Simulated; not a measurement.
## Cubic or hexagonal stacking in MgO

These are results of DFT PBE, scalar-relativistic, plane waves, PAW, not measurements. All cells share a 420 eV cutoff and Γ-centred k meshes spaced at most about 0.3 Å⁻¹ (2π included). No spin polarisation.

Temperature and zero-point effects are left out.

```tsv
form	space group	cell	V (Å³/atom)	gap on mesh (eV)	source
zinc blende	F-43m (No. 216)	a = 4.612 Å	12.27	3.48	invented
wurtzite	P6_3mc (No. 186)	a = 3.315 Å, c = 5.118 Å	12.18	3.41	Materials Project
```

Task: Which stacking is lower, and by how much per atom?

Result: The wurtzite form, by 33.2 meV/atom. The wurtzite cell has c/a = 1.544, below the ideal 1.633. A third form lies lower still, rock salt type, Fm-3m, by 68 meV/atom.

Task: Estimate the energy of the basal fault I1, the one with a single cubic-stacked layer, in the wurtzite form, counting only the coupling of neighbouring layers.

Result: Give each double layer a label, c where its two neighbours sit on different positions and h where they sit on the same. The zinc blende form is all c and the wurtzite form all h, so turning one layer from h to c costs the energy difference per pair of atoms: 33.2 × 2 = 66.4 meV. The I1 fault holds one c layer; the I2 fault holds two. One pair of atoms covers A = (√3/2)·a² with a = 3.315 Å, so A = 9.517 Å². Then γ = 1 × 66.4 meV / 9.517 Å² = 6.98 meV/Å², and with 1 meV/Å² = 16.022 mJ/m² that is 112 mJ/m². I2 costs about twice that. Couplings to farther layers and the strain of holding the other stacking on the host's lattice are left out.

Kohn–Sham gaps at this level usually fall short of measured ones.
